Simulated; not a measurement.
Something may be wrong with this unnamed-code calculation of LaSe.

input.yaml

```yaml
crystal:
  lattice:
    - [0.0, 3.2639685554, 3.2639685554]
    - [3.2639685554, 0.0, 3.2639685554]
    - [3.2639685554, 3.2639685554, 0.0]
  atoms:
    - { symbol: La, position: [0.0, 0.0, 0.0] }
    - { symbol: Se, position: [0.5, 0.5, 0.5] }
hamiltonian:
  xc: hse06
  pseudopotentials: { kind: paw, source: jth }
  dispersion: d3bj
kpoints:
  mp_grid: { grid: [5, 4, 6] }
  band_path:
    path:
      - [[0.0, 0.0, 0.0], [0.5, 0.0, 0.5], [0.5, 0.25, 0.75], [0.375, 0.375, 0.75], [0.0, 0.0, 0.0], [0.5, 0.5, 0.5], [0.625, 0.25, 0.625], [0.5, 0.25, 0.75], [0.5, 0.5, 0.5], [0.375, 0.375, 0.75]]
      - [[0.625, 0.25, 0.625], [0.5, 0.0, 0.5]]
    npoints: 4
scf:
  occupations: { method: cold, width: 0.15 }
  n_extra_bands: 6
  max_iter: 100
output:
  forces: true
  stress: true
  eigenvalues: true
  fatbands: false
```

Potentials or basis: JTH PAW.

Run with:

```bash
$ dft run input.yaml --threads 1 --pin off --max-ram 2560MiB --backend cpu --events-out ev --progress --plain --runs-dir out
```

Output:

```text
Warning: the checks of this La dataset prove no rule for summing its radial tables, as where they were carried onto another mesh than they were made on, and Gregory's rule is taken, under which a leading mesh point left out moves its sums only by what lay on the interval it spanned. That does not make them correct, and they differ from Quantum ESPRESSO's on this file; a re-export a fraction of a mesh step off can move them. hamiltonian.pseudopotentials.radial_quadrature: simpson_from_first_knot sums it by `pw.x`'s rule; on a PAW file no value gives `pw.x`'s numbers. What more to know: hamiltonian.pseudopotentials.radial_quadrature, in the input reference
Warning: the checks of this Se dataset prove no rule for summing its radial tables, as where they were carried onto another mesh than they were made on, and Gregory's rule is taken, under which a leading mesh point left out moves its sums only by what lay on the interval it spanned. That does not make them correct, and they differ from Quantum ESPRESSO's on this file; a re-export a fraction of a mesh step off can move them. hamiltonian.pseudopotentials.radial_quadrature: simpson_from_first_knot sums it by `pw.x`'s rule; on a PAW file no value gives `pw.x`'s numbers. What more to know: hamiltonian.pseudopotentials.radial_quadrature, in the input reference
[... 41 lines left out ...]
SCF iter  11: F=—  HF=-8814.836812 eV  |F-HF|=—  |Δ(HF+E_count)|=   2.10e-8  S|Δr|=    0.00e0  Δρ=4.79e-6  dr2=3.71e-8  ethr=6.31e-10  ⟨swp⟩=2.8  Hψ=1555  notcnv=0
SCF iter  12: F=-8814.836812 eV  HF=-8814.836812 eV  |F-HF|=1.27e-11  |Δ(HF+E_count)|=   5.78e-9  S|Δr|=    0.00e0  Δρ=5.28e-7  dr2=1.61e-10  ethr=2.18e-10  ⟨swp⟩=4.8  Hψ=1942  notcnv=0
SCF 1 converged in 12 iterations: F = -8814.836812 eV  dr2 = 1.61e-10
  greatest PAW one-centre occupation: 0.964 electrons in one spin orbital (limit 2), on the La atom at site 0 (counted from 0), in its partial waves of l = 0
```

Problem. Diagnose the run.

Solution. The calculation hadn't finished when its time ran out. The input holds a flaw that was put in on purpose: a mesh that breaks the symmetry (kpoints.mp_grid.grid = 5 × 4 × 6).

The HSE06+D3(BJ) band structure behind this (2 atoms in its input) was stopped at its time limit after 4.2 min of wall time on one thread of Arm Neoverse V2, with a peak memory of 1.6 GiB. The host was shared with other jobs. The unnamed code was a development build.
